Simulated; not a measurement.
What does this script print? It uses an electronic-structure code, Python API.

`disp_snbr2.py`:
```python
"""Pairwise dispersion energy of SnBr2, with no SCF."""

import dft as az
import numpy as np

vectors0 = np.array([
    [7.046982, 0.0, 0.0],
    [0.0, 7.046982, 0.0],
    [0.0, 0.0, 4.425917],
])
sites = [
    ("Sn", [0.0, 0.0, 0.0]),
    ("Sn", [0.5, 0.5, 0.5]),
    ("Br", [0.298655, 0.298655, 0.0]),
    ("Br", [0.701345, 0.701345, 0.0]),
    ("Br", [0.798655, 0.201345, 0.5]),
    ("Br", [0.201345, 0.798655, 0.5]),
]


def crystal_on(cell):
    crystal = az.Crystal(lattice=az.Lattice.of(cell))
    for symbol, position in sites:
        crystal = crystal.atom(symbol, position)
    return crystal

atoms = [(site[0], site[1]) for site in sites]
for functional in (az.Functional.PBE, az.Functional.PBE0):
    for method in ("d3bj", "d4"):
        damping = az.dispersion_damping(method=method, xc=functional)
        line = []
        for scale in (0.98, 1.0, 1.02):
            term = az.pairwise_dispersion(vectors=(vectors0 * scale).tolist(), atoms=atoms, damping=damping, periodic=(True, True, True))
            line.append(f"{term.energy_ev / len(atoms):.4f} eV/atom, {np.trace(term.stress_gpa) / 3:.2f} GPa")
        print(functional.value, method, "|", " | ".join(line))
print("charges of the D4 model in the last cell:", np.round(term.partial_charges_e, 3))
```

```console
$ python disp_snbr2.py
pbe d3bj | -0.2325 eV/atom, -1.23 GPa | -0.2169 eV/atom, -1.09 GPa | -0.2026 eV/atom, -0.96 GPa
pbe d4 | -0.2540 eV/atom, -1.30 GPa | -0.2375 eV/atom, -1.15 GPa | -0.2228 eV/atom, -0.88 GPa
pbe0 d3bj | -0.2531 eV/atom, -1.32 GPa | -0.2363 eV/atom, -1.17 GPa | -0.2209 eV/atom, -1.04 GPa
pbe0 d4 | -0.2446 eV/atom, -1.24 GPa | -0.2289 eV/atom, -1.10 GPa | -0.2148 eV/atom, -0.84 GPa
charges of the D4 model in the last cell: [ 0.374  0.374 -0.187 -0.187 -0.187 -0.187]
```

The structure comes from a database and needn't be a stable phase.

The run behind this (6 atoms in its input) needed 0.3 s (wall time) on one thread of Intel Xeon 6975P-C (Granite Rapids). The host was shared with other jobs. The program was a development build.
